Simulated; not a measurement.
## Ionic part of the dielectric constant of AlGaN2 at 7 GPa, mode by mode

These are results of an electronic-structure code, DFT LDA, scalar-relativistic, plane waves, PAW, not measurements. Cutoff 420 eV, 12×12×6 k-points (Γ-centred), fixed occupations. No spin polarisation. Phonons by linear response, acoustic sum rule imposed.

The structure is trigonal, space group P3m1 (No. 156). The conventional cell has a = 3.087 Å, b = 3.087 Å, c = 4.998 Å, α = 90.00°, β = 90.00°, γ = 120.00°. Around Al (site symmetry 3m) lie 4 N at 1.86 to 1.87 Å. Around Ga (site symmetry 3m) lie 4 N at 1.90 to 1.92 Å. N (site symmetry 3m) has 3 Al at 1.87 Å and 1 Ga at 1.92 Å as nearest neighbours. N (site symmetry 3m) has 1 Al at 1.86 Å and 3 Ga at 1.90 Å as nearest neighbours.

Other phases may be more stable at this pressure.

The primitive cell has V = 41.25 Å³ and ε∞,zz = 5.051. Each polar mode adds Δε = (4.92064×10⁷/V)·S/ν² along z, with S its oscillator strength in e²/amu, ν in cm⁻¹ and V in Å³.

Question: From these modes, find each Δε and ε0,zz.
```csv
ν (cm⁻¹),S_zz (e²/amu)
439.5,0.08812
630.5,1.276
744.9,0.05385
```

Answer:
| ν (cm⁻¹) | Δε |
| --- | --- |
| 439.5 | 0.54 |
| 630.5 | 3.83 |
| 744.9 | 0.12 |

The sum is 4.489, so ε0,zz = 9.54; the run's tensor has 9.54.

Question: Where do the longitudinal modes lie for a wave vector along z?

Answer: At 449, 737, 858 cm⁻¹. The Lyddane–Sachs–Teller product Π(ν_LO/ν_TO)² = 1.89 matches ε0/ε∞ = 1.89.

Whether AlGaN2 exists in this form wasn't checked.

Cost: 1 run of about 2.6 core-minutes, on Intel Xeon 6975P-C (Granite Rapids) (shared hosts).

The lattice response along z comes mainly from the 630.5 cm⁻¹ mode, which supplies 3.83 of the ionic contribution. Its character is probably that of the polar A1 mode of wurtzite, with cations moving against nitrogen so that the layer dipoles add. The other two modes probably descend from the silent B1 modes of wurtzite. Alternating Al and Ga layers remove the screw axis and make these modes polar, but their layer dipoles still largely cancel. The 439.5 cm⁻¹ mode nevertheless contributes visibly, because a soft mode is favoured by the inverse-square frequency weighting.

The longitudinal frequencies shouldn't be paired with the transverse ones simply by order. The wide interval from 744.9 to 858 cm⁻¹ doesn't signal a strong upper transverse mode, since that mode has the smallest oscillator strength. Instead, the macroscopic field pushes the strongly polar vibration up through the weak one and mixes them, so the 858 cm⁻¹ mode probably carries much of the main mode's polar character. The in-plane response, which involves the E modes, doesn't follow from these data.
